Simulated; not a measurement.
**CrPdO2 (R-3m): equation of state**

An exercise on one series of results from a longer session: the logs are not shown, and one member is left open.

Method: DFT PBE, scalar-relativistic, plane waves, PAW.

Spin polarisation is switched off on purpose; where the compound carries moments, volume, stiffness and gap are then not the real material's.

## The structure to begin with

Symmetry: R-3m, No. 166, trigonal system. The conventional cell has a = 2.763 Å, b = 2.763 Å, c = 19.121 Å, α = 90.00°, β = 90.00°, γ = 120.00°. Cr (site symmetry -3m) is surrounded by 6 O at 1.96 Å. Pd (site symmetry -3m) has 2 O at 2.05 Å as nearest neighbours. Around O (site symmetry 3m) lie 3 Cr at 1.96 Å and 1 Pd at 2.05 Å.

As a file:

```
Cr Pd O
1.0
     1.38167    0.79771    6.37361
    -1.38167    0.79771    6.37361
     0.00000   -1.59542    6.37361
Cr Pd O
1 1 2
Direct
  0.50000 0.50000 0.50000
  0.00000 0.00000 0.00000
  0.89291 0.89291 0.89291
  0.10709 0.10709 0.10709
```

An earlier run at PBE left this cell at 10.537 Å³/atom and 0.00 GPa (14×14×14 mesh).

Volume factors to run: 0.980, 1.020, 0.960, 1.040.

Set-up of the first run:

File input.yaml:

```yaml
crystal:
  lattice:
    - [1.3724017173, 0.7923565009, 6.3308365462]
    - [-1.3724017173, 0.7923565009, 6.3308365462]
    - [0.0, -1.5847130019, 6.3308365462]
  atoms:
    - { symbol: Cr, position: [0.5, 0.5, 0.5] }
    - { symbol: Pd, position: [0.0, 0.0, 0.0] }
    - { symbol: O, position: [0.8929079693, 0.8929079693, 0.8929079693] }
    - { symbol: O, position: [0.1070920307, 0.1070920307, 0.1070920307] }
basis:
  ecutwfc: 420
  ecutrho_ratio: 4
kpoints:
  mp_grid: { grid: [14, 14, 14] }
hamiltonian:
  xc: pbe
scf:
  occupations: { method: gaussian, width: 0.05 }
output:
  forces: true
  stress: true
  eigenvalues: true
relax:
  f_tol: 0.01
  max_steps: 40
  cell: { stress_tol: 0.1, fix: [volume] }
```

Started as:

```
$ dft run input.yaml --threads 1 --pin off --max-ram 2560MiB --backend cpu --events-out ev --progress --plain --runs-dir out
```

Steps of the session up to this table: Volume × 0.980; Volume × 1.020; Volume × 0.960; Volume × 1.040.

One table of the session follows, with a row left open; its other results are not shown here.

It belongs to the step «The fit». 

| volume (Å³/atom) | energy (meV/atom) | pressure (GPa) |
| --- | --- | --- |
| 10.116 | 10.26 | 8.23 |
| 10.327 | 2.44 | 3.85 |
| 10.537 | 0.00 | 0.00 |
| 10.748 | ? | ? |
| 10.959 | 8.77 | -6.35 |

**Question.** Estimate the row for volume (Å³/atom) = 10.748.

Worked estimate for «energy (meV/atom)». A straight line through the neighbours (10.537, 0.00) and (10.959, 8.77) gives 0.00 + (8.77 − 0.00) × (10.748 − 10.537) / (10.959 − 10.537) = 4.38; a parabola fitted to 3 rows on both sides gives 2.10.

The run gave: energy (meV/atom): 2.31; pressure (GPa): -3.39. In «energy (meV/atom)» the line misses by +2.07 and the parabola by -0.21.

Run times: 5 of the runs behind this (inputs of 4 atoms) needed 82 s to 1.7 min of wall time each (median 85 s), on one thread of Arm Neoverse V2. The hosts were shared, and the program was a development build.
